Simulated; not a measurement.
Sc6FeTe2: computed properties

Computed with DFT PBE, scalar-relativistic, plane waves, PAW.

Plane waves to 420 eV, a k mesh through Γ of 6×6×10 on the computed 9-atom cell and Gaussian smearing (0.10 eV); no spin polarisation.

The structure is relaxed at this level of theory with its symmetry kept. Whether it is the stable form of this composition wasn't checked.

It takes space group P-62m (No. 189, hexagonal). Conventional cell: a = 7.720 Å, b = 7.720 Å, c = 3.797 Å, α = 90.00°, β = 90.00°, γ = 120.00°. Sc (site symmetry m2m) is surrounded by 2 Fe at 2.61 Å. Sc (site symmetry m2m) has 1 Fe at 2.96 Å and 4 Te at 3.06 Å and 4 Sc at 3.21 Å as nearest neighbours. Fe (site symmetry -62m) has 9 Sc at 2.61 to 2.96 Å as nearest neighbours. Te (site symmetry -6) is surrounded by 9 Sc at 3.04 to 3.06 Å.

- Volume per atom: 21.78 Å³
- Formation energy from the elements' standard states (uncorrected): -0.624 eV/atom
- Kohn–Sham band gap: none (metal)
- Density of states at the Fermi level: 7.64 states/eV per cell
- Löwdin character within 0.5 eV of the Fermi level: Sc 3d 74 %, Fe 3d 14 %, unprojected 7 %
- Bader charges (e): Sc (3 in the cell) 1.05, Sc (3 in the cell) 1.12, Fe (1 in the cell) -3.00, Te (2 in the cell) -1.77

Spin-orbit coupling is left out, which matters for the bands of heavy elements. Spin polarisation was left out, and a magnetic state may lie lower.

A ferromagnetic start lost its moments in a first run, so spin was left out; other magnetic orders weren't tried.

Cost: 1 run of about 6.2 core-minutes, on Arm Neoverse V2 (shared hosts).